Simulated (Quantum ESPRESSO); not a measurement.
**MnAu: changing the Hubbard U on Au d, Mn d**

Space group P4/mmm (No. 123). a = 3.189 Å, b = 3.189 Å, c = 3.310 Å, α = 90.00°, β = 90.00°, γ = 90.00°
```json
{"atom": "Au", "site": "1a", "symmetry": "4/mmm", "x": "0.0000", "y": "0.0000", "z": "0.0000"}
{"atom": "Mn", "site": "1d", "symmetry": "4/mmm", "x": "0.5000", "y": "0.5000", "z": "0.5000"}
```

The cell comes from a database or a generator and needn't be the stable form of this composition.

Kept alike: task single point; functional PBEsol; k mesh 8 × 8 × 8; occupations fermi-dirac, width 0.05 eV; collinear spin, ferromagnetic start. Program: Quantum ESPRESSO, GBRV 1.5 PBEsol, cutoff 612 eV. The mesh is that of the run's cell of 2 atoms. No spin-orbit coupling.

| Hubbard U on Au d, Mn d, U (eV) | pressure (GPa) | largest site moment (μB) |
| --- | --- | --- |
| 0 | -7.90 | 3.96 |
| 1 | ? | ? |
| 2 | -1.38 | 4.28 |
| 3 | 1.84 | 4.39 |
| 4 | 4.54 | 4.48 |
| 5 | 6.88 | 4.53 |
| 6 | 9.05 | 4.58 |
| 8 | 12.80 | 4.65 |

Pressure is positive in compression; the values hold the error of the finite cutoff, so their zero can differ a little from the energy's minimum. For a metal such a mesh leaves the last digits unconverged. How U acts hangs on the program's projectors. The runs hold the magnetic state that their start led to, which needn't be the lowest. Site moments count inside each atom's sphere or projector.

Fit the rows shown and predict the run at 1 eV.

A least-squares parabola through the rows shown is pressure = -0.12646 U² + 3.5998 U - 7.927 (largest miss 0.147); at U = 1 it gives -4.45 GPa. A least-squares parabola through the rows shown is largest site moment = -0.01054 U² + 0.1677 U + 3.971 (largest miss 0.018); at U = 1 it gives 4.13 μB. The run gave: pressure -4.43 GPa; largest site moment 4.14 μB.

Wall-clock times with 2 atoms in the input: PBEsol single point, 33 s; PBEsol+U single point (7 runs), 34 to 40 s each. They ran on 2 MPI ranks of Arm Neoverse V2. The times give a sense of scale, and aren't a controlled comparison. The hosts were shared with other jobs, which can slow a run. The version of Quantum ESPRESSO was 7.5.
